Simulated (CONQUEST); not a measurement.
## AlN under changes of volume

One of the cells (10.417 Å³/atom); the others are scaled copies at fixed shape and fractional positions:

```xyz
4
Lattice="3.0886 0.0000 0.0000 0.0000 3.0886 0.0000 0.0000 0.0000 4.3680" Properties=species:S:1:pos:R:3 pbc="T T T"
Al    0.0000    0.0000    0.0000
Al    1.5443    1.5443    2.1840
N     0.0000    1.5443    3.2760
N     1.5443    0.0000    1.0920
```

Measurements of this composition are mostly on another form, of space group No. 186.

| Item | Value |
| --- | --- |
| Program | CONQUEST 1.3 |
| Functional | PBEsol |
| Potentials or basis | PseudoDojo NC PBEsol, DZP, grid of 36 × 36 × 48 points |
| k mesh | 9 × 9 × 6 |
| Occupations | fermi-dirac, width 0.05 eV |
| Spin | no spin polarisation |

```tsv
volume (Å³/atom)	energy over the lowest point (meV/atom)	pressure (GPa)	gap on the mesh (eV)
9.792	45.19	18.9	3.16
10.001	?	?	?
10.209	9.94	7.9	3.14
10.417	2.46	3.6	3.14
10.626	0.00	0.0	3.13
10.834	2.30	-3.5	3.12
11.042	9.00	-6.8	3.11
```

Task: What does the run at 10.001 Å³/atom give?

Result: Energy over the lowest point 24.05 meV/atom; pressure 13.7 GPa; gap on the mesh 3.15 eV.

Worked out: A Birch-Murnaghan fit of order 3 (a polynomial in V^(-2/3)) to the other rows has its minimum at 10.62 Å³/atom with B0 = V·E''(V) = 186 GPa and B' = 6.0. It gives 24.00 meV/atom at 10.001 Å³/atom, against the run's 24.05, and -dE/dV = 13.4 GPa, against 13.7. A straight line through the other rows of the gap, of slope -0.399 eV per unit of ln V, gives 3.15 eV, against the run's 3.15.

Energies are extrapolated to zero smearing.

Caveats: an odd mesh through Γ misses points on the zone boundary, where band edges often lie; the basis of atomic orbitals isn't converged, which shifts pressures, moduli and gaps; the run breaks the cell's symmetry a little.

Run times: 7 timed runs behind this (PBEsol equation of state) needed 5 to 5.8 min of wall time each (median 5.5 min), on one thread of Intel Xeon Platinum 8175M (Skylake/Cascade Lake). Launch command: `OMP_NUM_THREADS=1 Conquest`. The hosts were shared, so the times are rough.
